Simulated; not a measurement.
The system is TiClO.

```xyz
6
Lattice="3.3800 0.0000 0.0000 0.0000 3.7900 0.0000 0.0000 0.0000 8.0300" Properties=species:S:1:pos:R:3 pbc="T T T"
Ti    1.6900    0.0000    7.0503
Ti    0.0000    1.8950    0.9797
Cl    0.0000    0.0000    5.4604
Cl    1.6900    1.8950    2.5696
O     0.0000    0.0000    0.5220
O     1.6900    1.8950    7.5080
```

Base run:

* Program: an electronic-structure code
* Functional: PBEsol
* Potentials or basis: built-in PAW
* Cutoff: 420 eV (not typed: the program's choice for these potentials)
* k mesh: 8 × 7 × 4
* Occupations: fermi-dirac, width 0.05 eV
* Spin: no spin polarisation
* Hubbard terms: Ti d U = 4 eV

Its results: band gap on the k mesh none (metal or under the smearing width); pressure 1.8 GPa; largest force 1.385 eV/Å.

Q: The run is repeated on the same cell with these changes: hubbard terms from Ti d U = 4 eV to none; hubbard projectors from ortho-atomic (the default) to none. What comes out?

A: Band gap on the k mesh none (metal or under the smearing width); pressure -1.8 GPa; largest force 1.836 eV/Å.

Caveats: the cell's inner coordinates are idealised or old, which leaves forces on the atoms; this functional lacks dispersion, which binds the layers, so the pressure and a relaxed spacing across them are unreliable; the PAW data sets come from PBE, with cores solved anew for the run's functional, which leaves a small shift of forces and pressure; the density of states is complete only up to the lowest level of the last band computed; U without spin polarisation on a metal has little footing (some runs); semilocal functionals often make such compounds metallic where correlation or magnetic order opens a gap, which also shifts bond lengths (some runs).

Run times: of two timed runs behind this (inputs of 6 atoms), the shorter took 25 s of wall time and the longer 31 s, on 2 threads of Arm Neoverse V1. Launch command: `dft run input.yaml --threads 2 --pin off --max-ram 5632MiB --backend cpu --events-out ev --progress --plain --runs-dir out`. The hosts were shared, so the times are rough. The program was a development build.
